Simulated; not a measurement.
# Time and memory for Bi₃PbWClO₈

```yaml
crystal:
  lattice:
    - [3.883597, 0.0, 0.0]
    - [0.0, 3.883597, 0.0]
    - [0.0, 0.0, 14.968075]
  atoms:
    - { symbol: Bi, position: [0.5, 0.5, 0.798253] }
    - { symbol: Bi, position: [0.5, 0.5, 0.194918] }
    - { symbol: Bi, position: [0.0, 0.0, 0.365428] }
    - { symbol: Pb, position: [0.0, 0.0, 0.629036] }
    - { symbol: W, position: [0.0, 0.0, 0.004326] }
    - { symbol: Cl, position: [0.5, 0.5, 0.471628] }
    - { symbol: O, position: [0.5, 0.0, 0.71689] }
    - { symbol: O, position: [0.0, 0.5, 0.71689] }
    - { symbol: O, position: [0.5, 0.0, 0.285116] }
    - { symbol: O, position: [0.0, 0.5, 0.285116] }
    - { symbol: O, position: [0.0, 0.0, 0.878576] }
    - { symbol: O, position: [0.0, 0.0, 0.137168] }
    - { symbol: O, position: [0.5, 0.0, 0.008329] }
    - { symbol: O, position: [0.0, 0.5, 0.008329] }
kpoints:
  mp_grid: { grid: [6, 6, 2] }
scf:
  occupations: { method: fermi_dirac, width: 0.02 }
hamiltonian:
  xc: pbe
  pseudopotentials: { kind: paw }
output:
  forces: true
  stress: true
  populations: true
  efg:
    quadrupole_moments_barn: { Bi: -0.516, Cl: -0.08112, O: -0.02558 }
    contact_densities: true
```

```sh
dft run input.yaml --threads 1 --pin off --max-ram 2560MiB --backend cpu --events-out ev --progress --plain --runs-dir out
```

It runs on 1 thread of Arm Neoverse V2 (aarch64; 8 cores open to the job, memory cap 2.5 GiB, no GPU), a shared host with a load of 0.3 a core.

(1) Estimate the wall time and the peak memory.

Results:

(1) About 43 s of wall time (43 s of CPU time) and 0.66 GiB. The run holds 128 valence electrons in 78 bands, about 4427 plane waves a k-point and 20 irreducible k-points, and took 9 SCF iterations. Times on a shared host vary by tens of per cent.
